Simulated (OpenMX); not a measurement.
Write the native input for OpenMX 3.8.5 that does the following.

- Task: band structure
- Functional: PBE
- Potentials or basis: OpenMX 2013 PBE set, Sn7.0-s3p2d1, S7.0-s2p2d1, grid cutoff 500 Ry
- k mesh: 9 × 9 × 5
- Occupations: fermi-dirac, width 0.05 eV
- Spin: no spin polarisation
- Mixing scheme: rmm-diisk
- SCF threshold: 1e-08 Ha
- Solver: band
- Max SCF cycles: 100

SnS2 (Berndtite-2T):

```xyz
3
Lattice="3.6390 0.0000 0.0000 -1.8195 3.1515 0.0000 0.0000 0.0000 5.8680" Properties=species:S:1:pos:R:3 pbc="T T T"
Sn    0.0000    0.0000    0.0000
S     1.8195    1.0505    4.4010
S     0.0000    2.1010    1.4670
```

One way to write it, as run:

SnS2.dat

```
System.CurrrentDirectory             ./
System.Name                          SnS2
DATA.PATH                            ./DFT_DATA13
level.of.stdout                      1
level.of.fileout                     1
Species.Number                       2
<Definition.of.Atomic.Species
  Sn  Sn7.0-s3p2d1           Sn_PBE13
  S   S7.0-s2p2d1            S_PBE13
Definition.of.Atomic.Species>

Atoms.Number                         3
Atoms.SpeciesAndCoordinates.Unit     FRAC
<Atoms.SpeciesAndCoordinates
    1  Sn    0.0000000000    0.0000000000    0.0000000000   7.000  7.000
    2  S     0.6666666667    0.3333333333    0.7500000000   3.000  3.000
    3  S     0.3333333333    0.6666666667    0.2500000000   3.000  3.000
Atoms.SpeciesAndCoordinates>

Atoms.UnitVectors.Unit               Ang
<Atoms.UnitVectors
     3.6390000000    0.0000000000    0.0000000000
    -1.8195000000    3.1514664444    0.0000000000
     0.0000000000    0.0000000000    5.8680000000
Atoms.UnitVectors>

scf.XcType                           GGA-PBE
scf.SpinPolarization                 off
scf.ElectronicTemperature            580.226
scf.energycutoff                     500.0
scf.maxIter                          100
scf.EigenvalueSolver                 band
scf.Kgrid                            9 9 5
scf.Mixing.Type                      rmm-diisk
scf.Init.Mixing.Weight               0.05
scf.Min.Mixing.Weight                0.001
scf.Max.Mixing.Weight                0.3
scf.Mixing.History                   25
scf.Mixing.StartPulay                8
scf.criterion                        1.0e-8
scf.stress.tensor                    on
MD.Type                              nomd
Band.dispersion                      on
Band.Nkpath                          9
<Band.kpath
   17   0.000000  0.000000  0.000000    0.500000  0.000000  0.000000  G M
   10   0.500000  0.000000  0.000000    0.333333  0.333333  0.000000  M K
   20   0.333333  0.333333  0.000000    0.000000  0.000000  0.000000  K G
    9   0.000000  0.000000  0.000000    0.000000  0.000000  0.500000  G A
   17   0.000000  0.000000  0.500000    0.500000  0.000000  0.500000  A L
   10   0.500000  0.000000  0.500000    0.333333  0.333333  0.500000  L H
   20   0.333333  0.333333  0.500000    0.000000  0.000000  0.500000  H A
    9   0.500000  0.000000  0.500000    0.500000  0.000000  0.000000  L M
    9   0.333333  0.333333  0.000000    0.333333  0.333333  0.500000  K H
Band.kpath>
```

Potentials or basis: OpenMX 2013 PBE set, Sn7.0-s3p2d1, S7.0-s2p2d1, grid cutoff 500 Ry.

Run with:

```console
$ openmx SnS2.dat -nt 1 > SnS2.std
```

Results of the run:

* Pressure: 6.7 GPa
* Largest force: 0.683 eV/Å
* Band gap on the k mesh: 1.55 eV, indirect (least direct gap 1.96 eV)
* Band gap along the path: 1.52 eV, indirect (least direct gap 1.96 eV)
* Mulliken charges: Sn +1.14; S -0.57 e

Caveat: Mulliken charges move with the basis; spin-orbit coupling is left out, which moves the levels of the heavy elements; this functional lacks dispersion, which binds the layers, so the pressure and a relaxed spacing across them are unreliable; the basis of atomic orbitals isn't converged, which shifts pressures, moduli and gaps.

Wall time 63 s on 1 thread of Arm Neoverse V2, with other jobs on the host, peak memory 0.93 GiB.
